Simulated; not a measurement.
**Telling polymorphs of ZnIn2S4 apart by 67Zn**

The numbers come from a DFT calculation (r2SCAN, plane waves and PAW, scalar-relativistic, 500 eV cutoff). Q(67Zn) = 122.0 mb, I = 5/2. The cells come from the Materials Project (computed, not necessarily observed phases), with the atoms as given. Calculated pressures reach 2 GPa in size and forces 0.2 eV/Å in them. Spin–orbit coupling is left out.

Task: Rank the structures by their largest 67Zn |C_Q|, smallest first.
A.
ZnIn2S4
Space group P2/m (No. 10); a = 6.7189, b = 3.8868, c = 12.7345 Å, β = 99.96°.

```csv
site,Wyckoff,site symmetry,x,y,z
Zn,2m,m,0.2383,0.0000,0.7001
In3,1a,2/m,0.0000,0.0000,0.0000
In4,2n,m,0.7229,0.5000,0.6858
In5,1e,2/m,0.5000,0.5000,0.0000
S7,2m,m,0.1071,0.0000,0.3757
S8,2n,m,0.6419,0.5000,0.3681
S9,2n,m,0.7979,0.5000,0.8892
S10,2m,m,0.7043,0.0000,0.1101
```
B.
ZnIn2S4
```cif
data_ZnIn2S4
_symmetry_space_group_name_H-M 'P-3m1'
_symmetry_Int_Tables_number 164
_cell_length_a 3.9291
_cell_length_b 3.9291
_cell_length_c 28.2069
_cell_angle_alpha 90.000
_cell_angle_beta 90.000
_cell_angle_gamma 120.000
loop_
_atom_site_label
_atom_site_type_symbol
_atom_site_symmetry_multiplicity
_atom_site_Wyckoff_symbol
_atom_site_fract_x
_atom_site_fract_y
_atom_site_fract_z
Zn Zn 2 d 0.3333 0.6667 0.5364
In3 In 2 d 0.3333 0.6667 0.1245
In5 In 2 c 0.0000 0.0000 0.7323
S7 S 2 d 0.6667 0.3333 0.5554
S8 S 2 d 0.3333 0.6667 0.2100
S9 S 2 d 0.6667 0.3333 0.0839
S12 S 2 d 0.6667 0.3333 0.3104
```
C.
ZnIn2S4
Space group P6_3mc (No. 186); a = 3.9248, c = 25.3096 Å, γ = 120.00°.

| site | Wyckoff | site symmetry | x | y | z |
| --- | --- | --- | --- | --- | --- |
| Zn | 2a | 3m. | 0.0000 | 0.0000 | 0.4119 |
| In3 | 2b | 3m. | 0.3333 | 0.6667 | 0.0974 |
| In5 | 2b | 3m. | 0.6667 | 0.3333 | 0.2556 |
| S7 | 2b | 3m. | 0.6667 | 0.3333 | 0.4317 |
| S9 | 2b | 3m. | 0.3333 | 0.6667 | 0.1944 |
| S10 | 2a | 3m. | 0.0000 | 0.0000 | 0.3051 |
| S11 | 2a | 3m. | 0.0000 | 0.0000 | 0.5545 |

Result: A (6.22 MHz), B (13.6 MHz), C (27.3 MHz).

In ZnIn2S4 (P-3m1), ZnIn2S4 (P6_3mc) small gradients can still move by 0.1 × 10²¹ V/m² or more with the k-mesh.

Time and hardware: 3 timed runs behind this (inputs of 14 atoms) took 38 s to 2 min of wall time each, on one thread of various AMD EPYC, Arm Neoverse and Intel Xeon processors. Launch command: `dft run input.yaml --threads 1 --pin off --max-ram 2560MiB --backend cpu --events-out ev --progress --plain --runs-dir out`. The hosts were shared, so the times are rough. The program was a development build.
